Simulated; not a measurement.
Two states of VF₂

```
F V
1.0
     4.74507    0.00000    0.00000
     0.00000    4.74507    0.00000
     0.00000    0.00000    3.19598
F V
4 2
Direct
  0.30500 0.30500 0.00000
  0.19500 0.80500 0.50000
  0.69500 0.69500 0.00000
  0.80500 0.19500 0.50000
  0.00000 0.00000 0.00000
  0.50000 0.50000 0.50000
```

Single point with r2SCAN, with U = 5.7 eV and J = 0.78 eV on V d (all-electron-ortho-atomic projectors). Cutoff 500 eV, PAW datasets, 4×4×6 (shifted by 0, 0, 0.5 steps) k mesh, fermi-dirac filling (width 0.0477 eV).

State A: V5 up, V6 up (collinear spin). State B: V5 down, V6 up (collinear spin).

Task: Compare the two self-consistent states.

Result: They are level within 1 meV an atom.

```tsv
state	free energy (meV/atom)	largest moment in a small sphere (μB)	net moment (μB/cell)	gap on mesh (eV)	pressure (GPa)	largest force (eV/Å)
A	0.0	2.27	6.00	3.97	10.0	0.09
B	0.5	2.26	0.00	5.03	9.9	0.08
```

Origin: a database entry at a rescaled volume. Caveats: the mesh misses a band edge that the path finds; an odd or shifted mesh can miss the band edges, so this level's true gap may be smaller.

Cost: of two timed runs behind this (inputs of 6 atoms), the shorter took 41 s of wall time and the longer 62 s, on one thread (processor not recorded). The program was a development build.
